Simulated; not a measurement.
LuBi2IO4, a database entry at a rescaled volume

```yaml
crystal:
  lattice:
    - [3.92865, 0.00000, 0.00000]
    - [0.00000, 3.92865, 0.00000]
    - [0.00000, 0.00000, 9.68542]
  atoms:
    - { symbol: Bi, position: [0.50000, 0.50000, 0.74280] }
    - { symbol: Bi, position: [0.50000, 0.50000, 0.25720] }
    - { symbol: I, position: [0.00000, 0.00000, 0.50000] }
    - { symbol: O, position: [0.50000, 0.00000, 0.86000] }
    - { symbol: O, position: [0.00000, 0.50000, 0.86000] }
    - { symbol: O, position: [0.50000, 0.00000, 0.14000] }
    - { symbol: O, position: [0.00000, 0.50000, 0.14000] }
    - { symbol: Lu, position: [0.00000, 0.00000, 0.00000] }
```

The numbers come from plane-wave PAW DFT: PBE, no spin polarisation, 420 eV, 7×7×3 Γ-centred k points, fermi-dirac occupations (width 0.1 eV). Nothing was relaxed.

Problem. Is it stable against the elements?

Solution. -1.87 eV an atom against the elements' usual phases (free molecules for gases, crystals otherwise, with no correction for O₂ or N₂), so it is bound against them; other compounds may still compete. Relaxing would lower it.

Problem. Is there a gap, and of what kind?

Solution. The gap is 1.50 eV, indirect (the least direct gap found is 1.88 eV). A semilocal functional usually gives too small a gap.

Problem. Which element gives electrons and which takes them?

Solution. Bader charges in e: Lu +2.22, Bi +1.71, I -0.61, O -1.26. In the mean Lu gives up most and O takes most.

Problem. Which orbitals make up the band edges?

Solution. Within 0.7 eV of the edges, the states project mainly on O p (47 %) and I p (41 %) below the gap and on Bi p (75 %) above it.

Origin: a database entry at a rescaled volume. Caveats: no spin-orbit coupling, which can shift this gap by tenths of an eV.

Timing: the run behind this (8 atoms in its input) took 70 s on one thread (processor not recorded). The program was a development build.
